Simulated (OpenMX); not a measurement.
# Sc (P6_3/mmc) in OpenMX: further runs

The runs below take Sc through single point, with PBE.

All numbers are computed with OpenMX 3.8.5; they aren't measurements. Logs are shortened: lines on timing, memory, paths and dates and some standing lists are left out, and cuts for length are marked.

### 1 The crystal as given

It takes space group P6_3/mmc (No. 194, hexagonal). Conventional cell: a = 3.309 Å, b = 3.309 Å, c = 5.273 Å, α = 90.00°, β = 90.00°, γ = 120.00°. Sc (site symmetry -6m2) has 12 Sc at 3.26 to 3.31 Å as nearest neighbours.

### 2 Single point, PBE

Input file Sc.dat:

```
System.CurrrentDirectory             ./
System.Name                          Sc
DATA.PATH                            ./DFT_DATA13
level.of.stdout                      1
level.of.fileout                     1
Species.Number                       1
<Definition.of.Atomic.Species
  Sc  Sc7.0-s3p2d2           Sc_PBE13
Definition.of.Atomic.Species>

Atoms.Number                         2
Atoms.SpeciesAndCoordinates.Unit     FRAC
<Atoms.SpeciesAndCoordinates
    1  Sc    0.6666666667    0.3333333333    0.7500000000   5.500  5.500
    2  Sc    0.3333333333    0.6666666667    0.2500000000   5.500  5.500
Atoms.SpeciesAndCoordinates>

Atoms.UnitVectors.Unit               Ang
<Atoms.UnitVectors
     3.3090000000    0.0000000000    0.0000000000
    -1.6545000000    2.8656780611    0.0000000000
     0.0000000000    0.0000000000    5.2733000000
Atoms.UnitVectors>

scf.XcType                           GGA-PBE
scf.SpinPolarization                 off
scf.ElectronicTemperature            580.226
scf.energycutoff                     560.0
scf.maxIter                          100
scf.EigenvalueSolver                 band
scf.Kgrid                            7 7 5
scf.Mixing.Type                      rmm-diisk
scf.Init.Mixing.Weight               0.05
scf.Min.Mixing.Weight                0.001
scf.Max.Mixing.Weight                0.3
scf.Mixing.History                   25
scf.Mixing.StartPulay                8
scf.criterion                        1.0e-8
scf.stress.tensor                    on
MD.Type                              nomd
```

Potentials or basis: OpenMX 2013 PBE set, Sc7.0-s3p2d2, grid cutoff 560 Ry.

The run is started by

```sh
openmx Sc.dat -nt 1 > Sc.std
```

Sc.out:

```text
Required cutoff energy (Ryd) for 3D-grids = 560.0000
      Used cutoff energy (Ryd) for 3D-grids = 538.4771, 538.4771, 559.0616
  Num. of grids of a-, b-, and c-axes = 40, 40, 75

  Num.Grid1.    40
  Num.Grid2.    40
  Num.Grid3.    75

  Cell_Volume =    337.445120479257 (Bohr^3)
  GridVol     =      0.002812042671 (Bohr^3)
  Cell vectors (bohr) of the grid cell (gtv)
    gtv_a =  0.156327582405,  0.000000000000,  0.000000000000
    gtv_b = -0.078163791203,  0.135383657674,  0.000000000000
    gtv_c =  0.000000000000,  0.000000000000,  0.132867894074
    |gtv_a| =  0.156327582405
    |gtv_b| =  0.156327582404
    |gtv_c| =  0.132867894074

***********************************************************

***********************************************************
                  SCF history at MD= 1
***********************************************************

   SCF=   1  NormRD=  1.000000000000  Uele= -23.653178441499
   SCF=   2  NormRD=  0.360611679335  Uele= -23.674761826642
   SCF=   3  NormRD=  0.334161472024  Uele= -23.693393689491
   SCF=   4  NormRD=  0.211172502044  Uele= -23.781720752596
   SCF=   5  NormRD=  0.141681455952  Uele= -23.827601135140
   SCF=   6  NormRD=  0.099081740867  Uele= -23.851467327659
   SCF=   7  NormRD=  0.070920494436  Uele= -23.863952150660
   SCF=   8  NormRD=  0.051339887093  Uele= -23.870544830869
   SCF=   9  NormRD=  0.002450396751  Uele= -23.877393019692
   SCF=  10  NormRD=  0.000309751337  Uele= -23.878719647251
   SCF=  11  NormRD=  0.000014824804  Uele= -23.878642626666
   SCF=  12  NormRD=  0.000001682894  Uele= -23.878648694520
   SCF=  13  NormRD=  0.000000246379  Uele= -23.878649129035
   SCF=  14  NormRD=  0.000000210892  Uele= -23.878649035317
   SCF=  15  NormRD=  0.000000111408  Uele= -23.878649016267
   SCF=  16  NormRD=  0.000000120346  Uele= -23.878649011817

***********************************************************
        Total energy (Hartree) at MD = 1
***********************************************************

  Uele.        -23.878649011817

  Ukin.         35.619319525520
  UH0.        -901.992221465071
  UH1.           0.001831241125
  Una.         -49.986456286948
  Unl.           6.970228951057
  Uxc0.         -6.893394249270
  Uxc1.         -6.893394249270
  Ucore.       828.594437881931
  Uhub.          0.000000000000
  Ucs.           0.000000000000
  Uzs.           0.000000000000
  Uzo.           0.000000000000
  Uef.           0.000000000000
  UvdW           0.000000000000
  Utot.        -94.579648650926

  Note:
[... 19 lines left out ...]
  (see also PRB 72, 045121(2005) for the energy contributions)

  Chemical potential (Hartree)      -0.180633923042

***********************************************************
           Eigenvalues (Hartree) of SCF KS-eq.
***********************************************************

   Chemical Potential (Hatree) =  -0.18063392304198
   Number of States            =  21.99999999999999
   Eigenvalues
              Up-spin           Down-spin

   kloop=0
   k1=  -0.42857 k2=  -0.42857 k3=  -0.40000

    1   -1.99469598015330  -1.99469598015330
    2   -1.99451717510022  -1.99451717510022
    3   -1.21744905751075  -1.21744905751075
    4   -1.21666532025829  -1.21666532025829
    5   -1.21066680275925  -1.21066680275925
    6   -1.20944488828470  -1.20944488828470
[... 10 lines left out ...]
   17   -0.04802926129727  -0.04802926129727
   18   -0.04067613615526  -0.04067613615526
   [... 20 higher levels ...]

   kloop=1
   k1=  -0.42857 k2=  -0.42857 k3=  -0.20000

    1   -1.99483338971320  -1.99483338971320
    2   -1.99436581465288  -1.99436581465288
    3   -1.21691092922010  -1.21691092922010
    4   -1.21493520324021  -1.21493520324021
    5   -1.21171257094347  -1.21171257094347
    6   -1.20970696098603  -1.20970696098603
[... 10 lines left out ...]
   17   -0.04928063363358  -0.04928063363358
   18   -0.03920613541047  -0.03920613541047
   [... 20 higher levels ...]

   [... 120 further k-points ...]

   kloop=122
   k1=   0.00000 k2=  -0.00000 k3=   0.00000

    1   -1.99721120918831  -1.99721120918831
    2   -1.99479025596159  -1.99479025596159
    3   -1.21874131359365  -1.21874131359365
    4   -1.20671600622447  -1.20671600622447
    5   -1.20668316097557  -1.20668316097557
    6   -1.20492925295052  -1.20492925295052
[... 10 lines left out ...]
   17   -0.09382284056880  -0.09382284056880
   18   -0.09374624210097  -0.09374624210097
   [... 20 higher levels ...]

***********************************************************
                   Mulliken populations
***********************************************************

  Total spin moment (muB)   0.000000000

                    Up spin      Down spin     Sum           Diff
      1   Sc      5.499999976  5.499999976  10.999999951   0.000000000
      2   Sc      5.500000024  5.500000024  11.000000049   0.000000000

 Sum of MulP: up   =    11.00000 down          =    11.00000
              total=    22.00000 ideal(neutral)=    22.00000

  Decomposed Mulliken populations

    1   Sc          Up spin      Down spin     Sum           Diff
            multiple
  s           0    1.000621211  1.000621211   2.001242423   0.000000000
   sum over m      1.000621211  1.000621211   2.001242423   0.000000000
  s           1    0.361494033  0.361494033   0.722988067   0.000000000
   sum over m      0.361494033  0.361494033   0.722988067   0.000000000
  s           2   -0.001217099 -0.001217099  -0.002434197   0.000000000
   sum over m     -0.001217099 -0.001217099  -0.002434197   0.000000000
   sum over m+mul  1.360898146  1.360898146   2.721796292   0.000000000
  px          0    1.000258269  1.000258269   2.000516539   0.000000000
  py          0    1.000255658  1.000255658   2.000511315   0.000000000
  pz          0    1.000135880  1.000135880   2.000271760   0.000000000
   sum over m      3.000649807  3.000649807   6.001299614   0.000000000
  px          1    0.125448933  0.125448933   0.250897867   0.000000000
  py          1    0.125563639  0.125563639   0.251127278   0.000000000
  pz          1    0.109052293  0.109052293   0.218104585   0.000000000
   sum over m      0.360064865  0.360064865   0.720129730   0.000000000
   sum over m+mul  3.360714672  3.360714672   6.721429344   0.000000000
  d3z^2-r^2   0    0.163546792  0.163546792   0.327093585   0.000000000
  dx^2-y^2    0    0.153585333  0.153585333   0.307170667   0.000000000
  dxy         0    0.154279912  0.154279912   0.308559824   0.000000000
  dxz         0    0.155534636  0.155534636   0.311069272   0.000000000
  dyz         0    0.155426717  0.155426717   0.310853435   0.000000000
   sum over m      0.782373391  0.782373391   1.564746782   0.000000000
  d3z^2-r^2   1   -0.000172511 -0.000172511  -0.000345023   0.000000000
  dx^2-y^2    1   -0.000552339 -0.000552339  -0.001104678   0.000000000
  dxy         1   -0.000548699 -0.000548699  -0.001097398   0.000000000
  dxz         1   -0.001356524 -0.001356524  -0.002713048   0.000000000
  dyz         1   -0.001356160 -0.001356160  -0.002712320   0.000000000
   sum over m     -0.003986234 -0.003986234  -0.007972468   0.000000000
   sum over m+mul  0.778387157  0.778387157   1.556774315   0.000000000

    2   Sc          Up spin      Down spin     Sum           Diff
            multiple
  s           0    1.000621211  1.000621211   2.001242423   0.000000000
   sum over m      1.000621211  1.000621211   2.001242423   0.000000000
  s           1    0.361494036  0.361494036   0.722988071   0.000000000
   sum over m      0.361494036  0.361494036   0.722988071   0.000000000
  s           2   -0.001217098 -0.001217098  -0.002434197   0.000000000
   sum over m     -0.001217098 -0.001217098  -0.002434197   0.000000000
   sum over m+mul  1.360898149  1.360898149   2.721796297   0.000000000
  px          0    1.000258269  1.000258269   2.000516539   0.000000000
  py          0    1.000255658  1.000255658   2.000511315   0.000000000
  pz          0    1.000135880  1.000135880   2.000271759   0.000000000
   sum over m      3.000649807  3.000649807   6.001299614   0.000000000
  px          1    0.125448938  0.125448938   0.250897876   0.000000000
  py          1    0.125563644  0.125563644   0.251127287   0.000000000
  pz          1    0.109052292  0.109052292   0.218104584   0.000000000
   sum over m      0.360064873  0.360064873   0.720129747   0.000000000
   sum over m+mul  3.360714680  3.360714680   6.721429361   0.000000000
  d3z^2-r^2   0    0.163546799  0.163546799   0.327093598   0.000000000
  dx^2-y^2    0    0.153585344  0.153585344   0.307170689   0.000000000
  dxy         0    0.154279923  0.154279923   0.308559847   0.000000000
  dxz         0    0.155534641  0.155534641   0.311069281   0.000000000
  dyz         0    0.155426722  0.155426722   0.310853443   0.000000000
   sum over m      0.782373429  0.782373429   1.564746858   0.000000000
  d3z^2-r^2   1   -0.000172511 -0.000172511  -0.000345023   0.000000000
  dx^2-y^2    1   -0.000552339 -0.000552339  -0.001104678   0.000000000
  dxy         1   -0.000548699 -0.000548699  -0.001097398   0.000000000
  dxz         1   -0.001356524 -0.001356524  -0.002713048   0.000000000
  dyz         1   -0.001356160 -0.001356160  -0.002712320   0.000000000
   sum over m     -0.003986234 -0.003986234  -0.007972467   0.000000000
   sum over m+mul  0.778387196  0.778387196   1.556774391   0.000000000

***********************************************************
       xyz-coordinates (Ang) and forces (Hartree/Bohr)
***********************************************************

<coordinates.forces
  2
    1    Sc     1.65450   0.95523   3.95498   0.000057248905 -0.000188101734 -0.000048822208
    2    Sc    -0.00000   1.91045   1.31832  -0.000057248904  0.000188101734  0.000048822209
coordinates.forces>

***********************************************************
       Fractional coordinates of the final structure
***********************************************************

     1     Sc     0.66666666670000   0.33333333330000   0.75000000000000
     2     Sc     0.33333333330000   0.66666666670000   0.25000000000000
```

Run time: 59 s. Hardware: 1 thread of AMD EPYC 9R45 (Zen 5), shared host; peak memory 0.97 GiB.

Results:

```
Free energy            : -2573.6792 eV
Pressure               : -1.2 GPa
Largest force          : 0.010 eV/Å
Band gap on the k mesh : none (metal or under the smearing width)
```

Forces in eV/Å, atoms in the order of the input:
```
Sc   0.003 -0.010 -0.003
Sc  -0.003  0.010  0.003
```

Caveat: the basis of atomic orbitals isn't converged, which shifts pressures, moduli and gaps.

### 3 Single point, PBE (atom 1 moved by [0.0159, 0.0, 0.0254] A)

Sc.dat, as its differences from that of step 2:

```diff
@@ -4,3 +4,3 @@
 level.of.stdout                      1
-level.of.fileout                     1
+level.of.fileout                     0
 Species.Number                       1
@@ -13,3 +13,3 @@
 <Atoms.SpeciesAndCoordinates
-    1  Sc    0.6666666667    0.3333333333    0.7500000000   5.500  5.500
+    1  Sc    0.6714855366    0.3333333333    0.7548188699   5.500  5.500
     2  Sc    0.3333333333    0.6666666667    0.2500000000   5.500  5.500
@@ -38,3 +38,3 @@
 scf.criterion                        1.0e-8
-scf.stress.tensor                    on
 MD.Type                              nomd
+scf.fixed.grid                       0.000000000000 0.000000000000 0.000000000000
```

Potentials or basis: OpenMX 2013 PBE set, Sc7.0-s3p2d2, grid cutoff 560 Ry.

The run is started by

```sh
openmx Sc.dat -nt 1 > Sc.std
```

It took 61 s on 1 thread of AMD EPYC 9R45 (Zen 5), shared host; peak memory 0.94 GiB.

The run converged. Its results:

```
Free energy            : -2573.6778 eV
Largest force          : 0.104 eV/Å
Band gap on the k mesh : none (metal or under the smearing width)
```

Forces in eV/Å, atoms in the order of the input:
```
Sc  -0.015 -0.009 -0.099
Sc   0.016  0.010  0.102
```

Levels at points of the mesh, in eV from the Fermi level:
| k point | band 8 | band 9 | band 10 | band 11 | band 12 | band 13 | band 14 | band 15 |
| --- | --- | --- | --- | --- | --- | --- | --- | --- |
| (0.00, 0.00, 0.00) | -27.86 | -5.13 | -1.67 | 0.40 | 1.59 | 1.60 | 1.72 | 2.00 |

Caveat: the basis of atomic orbitals isn't converged, which shifts pressures, moduli and gaps.

### 4 Single point, PBE (atom 1 moved by [-0.0159, 0.0, -0.0254] A)

Sc.dat, as its differences from that of step 3:

```diff
@@ -13,3 +13,3 @@
 <Atoms.SpeciesAndCoordinates
-    1  Sc    0.6714855366    0.3333333333    0.7548188699   5.500  5.500
+    1  Sc    0.6618477968    0.3333333333    0.7451811301   5.500  5.500
     2  Sc    0.3333333333    0.6666666667    0.2500000000   5.500  5.500
```

The run is started by

```sh
openmx Sc.dat -nt 1 > Sc.std
```

Run time: 60 s. Hardware: 1 thread of AMD EPYC 9R45 (Zen 5), shared host; peak memory 0.93 GiB.

It converged, with:

* Free energy: -2573.6777 eV
* Largest force: 0.104 eV/Å
* Band gap on the k mesh: none (metal or under the smearing width)

Forces on the atoms (eV/Å):
```
Sc   0.021 -0.011  0.102
Sc  -0.022  0.010 -0.097
```

Levels at points of the mesh, in eV from the Fermi level:
| k point | band 7 | band 8 | band 9 | band 10 | band 11 | band 12 | band 13 | band 14 | band 15 | band 16 |
| --- | --- | --- | --- | --- | --- | --- | --- | --- | --- | --- |
| (0.00, 0.00, 0.00) | -27.87 | -27.86 | -5.13 | -1.67 | 0.40 | 1.58 | 1.61 | 1.72 | 2.01 | 2.01 |

Caveat: the basis of atomic orbitals isn't converged, which shifts pressures, moduli and gaps.

### 5 The runs side by side

| cell | gap on the mesh (eV) | largest force (eV/Å) |
| --- | --- | --- |
| as given | none | 0.01 |
| atom 1 moved by [0.0159, 0.0, 0.0254] A | none | 0.10 |
| atom 1 moved by [-0.0159, 0.0, -0.0254] A | none | 0.10 |

Alike in all rows: task single point; level PBE; potentials or basis OpenMX 2013 PBE set, Sc7.0-s3p2d2, grid cutoff 560 Ry; no spin polarisation; k mesh 7 × 7 × 5; smearing fermi-dirac 0.05 eV.

Caveats: the basis of atomic orbitals isn't converged, which shifts pressures, moduli and gaps.

Total energies depend on the potentials used, so only differences within one code and one set of settings carry meaning.
